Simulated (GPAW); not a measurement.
Input of a GPAW 26.7.0 run:

Contents of run.py:

```python
from ase.io import read
from gpaw import PW
from gpaw.dft import DFT

atoms = read('CdO2.cif')

dft = DFT(atoms,
          mode=PW(800),
          xc='PBE',
          kpts={'size': (9, 9, 7), 'gamma': True},
          occupations={'name': 'fermi-dirac', 'width': 0.05},
          nbands=22,
          convergence={'density': 1e-05, 'energy': 1e-05},
          maxiter=150,
          txt='gpaw.txt')
print(f'Energy: {dft.calculate_energy():.6f} eV')
print('Forces (eV/A):')
print(dft.calculate_forces().round(4))
print('Stress (eV/A^3):', dft.calculate_stress().round(6))
dft.write_gpw_file('gs.gpw')
```

CdO2.cif

```cif
data_CdO2
_cell_length_a 3.47622958
_cell_length_b 3.47622958
_cell_length_c 4.14807600
_cell_angle_alpha 90.00000000
_cell_angle_beta 90.00000000
_cell_angle_gamma 120.00000000
_space_group_name_H-M_alt 'P1'
_space_group_name_Hall 'P 1'
_space_group_IT_number 1
loop_
_space_group_symop_operation_xyz
'x,y,z'
loop_
_atom_site_label
_atom_site_type_symbol
_atom_site_symmetry_multiplicity
_atom_site_Wyckoff_symbol
_atom_site_fract_x
_atom_site_fract_y
_atom_site_fract_z
_atom_site_occupancy
Cd1 Cd 1 a 0.0000000000 0.0000000000 0.0000000000 1
O1 O 1 a 0.3333333333 0.6666666667 0.2442190000 1
O2 O 1 a 0.6666666667 0.3333333333 0.7557810000 1
```

Potentials or basis: GPAW PAW data sets (gpaw-data 1.2.1), pw.

Command:

```bash
$ OMP_NUM_THREADS=1 python run.py
```

(1) Predict the pressure.

(2) What does it give for the largest force?

## Answers

(1) -6.1 GPa.

(2) 0.140 eV/Å.

Run time: the PBE single point behind this (3 atoms in its input) needed 45 s of wall time on one thread of AMD EPYC 7B13 (Zen 3). The host was shared, so the time is rough.
